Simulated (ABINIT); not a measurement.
CSO:

```xyz
3
Lattice="3.2940 1.9018 2.0235 -3.2940 1.9018 2.0235 0.0000 -3.8036 2.0235" Properties=species:S:1:pos:R:3 pbc="T T T"
S     0.0000    0.0000    3.2842
O     0.0000    0.0000    6.0189
C     0.0000    0.0000    4.8425
```

The cell comes from a database or a generator and needn't be the stable form of this composition.

Base run:

* Program: ABINIT 10.8.3 (patched build)
* Functional: PBEsol
* Potentials or basis: PseudoDojo NC SR PBEsol v0.4.1 standard
* Cutoff: 1143 eV
* k mesh: 7 × 7 × 7
* Occupations: fermi-dirac, width 0.05 eV
* Spin: no spin polarisation

Its results: band gap on the k mesh 4.90 eV, indirect (least direct gap 5.03 eV); pressure -0.7 GPa; largest force 1.051 eV/Å.

Task: The run is repeated on the same cell with these changes: functional from PBEsol to LDA; potentials or basis from PseudoDojo NC SR PBEsol v0.4.1 standard to JTH PAW LDA v2.0; cutoff from 1143 eV to 626 eV. What comes out?

Result: Band gap on the k mesh 4.76 eV, indirect (least direct gap 4.90 eV); pressure -2.4 GPa; largest force 1.290 eV/Å.

Caveats: forces of over 1 eV/Å show positions far from the minimum, so gaps and moduli don't describe the material at rest; the atomic spheres overlap (some runs).

Not every run made on this cell is shown here.

Wall time of the runs with 3 atoms in the input: LDA band structure, 34 s; PBEsol band structure, 1.8 min. They ran on 4 MPI ranks of AMD EPYC 7R43 (Zen 3). Launch command: `mpirun --bind-to none -np 4 abinit run.abi > log 2>&1`. This isn't a like-for-like benchmark. The hosts were shared, so the times are rough.
